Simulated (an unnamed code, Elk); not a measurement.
ZrOs: computed DOS

```yaml
crystal:
  lattice:
    - [3.26300, 0.00000, 0.00000]
    - [0.00000, 3.26300, 0.00000]
    - [0.00000, 0.00000, 3.26300]
  atoms:
    - { symbol: Zr, position: [0.50000, 0.50000, 0.50000] }
    - { symbol: Os, position: [0.00000, 0.00000, 0.00000] }
```

The conventional cell has a = 3.263 Å, b = 3.263 Å, c = 3.263 Å, α = 90.00°, β = 90.00°, γ = 90.00°. Zr (atom 1) is surrounded by 8 Os at 2.83 Å. Around Os (atom 2) lie 8 Zr at 2.83 Å.

The cell is COD entry 1523503, as deposited and not checked against the literature; nothing was relaxed.

No spin–orbit coupling, which matters for the heavy atoms here.

Method: DFT, PBE, all-electron APW+lo, Dirac cores, scalar-relativistic bands in Elk 11.2.3 with local patches.

Settings: a Γ-centred 10×10×10 k mesh, Fermi–Dirac smearing of 0.0272 eV, R·Kmax = 8 on the mean sphere radius, lmax = 10, no spin polarisation; the unnamed code's LAPW agrees with Elk's plain run of this crystal in finding no gap (where the two part, Elk's levels and gaps are left out).

Where is the centre of the filled Os d states between -15 eV and the top of the filled states?

-2.73 eV from the Fermi level.

Tabulate the density of states.

States per eV and cell, averaged over 0.4 eV, from -7.8 to 6.6 eV, with energies (bin centres) from the Fermi level; empty bins are left out. The partial columns, the largest 3 alone, are parts inside the muffin-tin spheres by angular momentum, or the part between the spheres (interstitial), summed over atoms of an element.
```csv
E (eV),total,Os d,Zr d,interstitial
-7.7,0.04,0.00,0.00,0.02
-7.4,0.09,0.00,0.00,0.05
-7.0,0.14,0.00,0.00,0.08
-6.6,0.19,0.00,0.00,0.10
-6.2,0.26,0.01,0.00,0.13
-5.8,0.43,0.04,0.02,0.21
-5.4,1.02,0.16,0.10,0.44
-5.0,1.45,0.30,0.15,0.61
-4.7,1.66,0.53,0.20,0.64
-4.3,2.14,0.91,0.27,0.76
-3.9,2.62,1.21,0.29,0.89
-3.5,2.02,1.00,0.21,0.65
-3.1,3.46,1.94,0.46,0.90
-2.7,2.99,1.70,0.41,0.74
-2.3,2.80,1.64,0.32,0.66
-2.0,3.63,2.14,0.37,0.85
-1.6,2.76,1.46,0.30,0.72
-1.2,1.92,0.98,0.19,0.52
-0.8,0.83,0.35,0.08,0.26
-0.4,0.43,0.13,0.07,0.16
0.0,0.39,0.12,0.09,0.13
0.4,0.55,0.23,0.14,0.13
0.7,1.92,0.96,0.41,0.38
1.1,2.81,1.21,0.76,0.59
1.5,3.02,1.01,1.08,0.68
1.9,2.82,0.81,1.09,0.67
2.3,2.61,0.71,1.08,0.61
2.7,1.89,0.46,0.87,0.43
3.1,1.05,0.21,0.54,0.23
3.4,0.82,0.15,0.44,0.17
3.8,0.98,0.17,0.57,0.18
4.2,1.64,0.28,0.99,0.28
4.6,2.08,0.36,1.28,0.33
5.0,1.63,0.29,1.04,0.25
5.4,0.84,0.15,0.47,0.15
5.8,0.95,0.11,0.49,0.21
6.1,1.05,0.11,0.49,0.25
6.5,0.96,0.11,0.37,0.25
```

Wall times with 2 atoms in the input: unnamed code, 34 s on one thread of Intel Xeon 6975P-C (Granite Rapids). The hosts were shared, so the times are rough. The unnamed code was a development build.
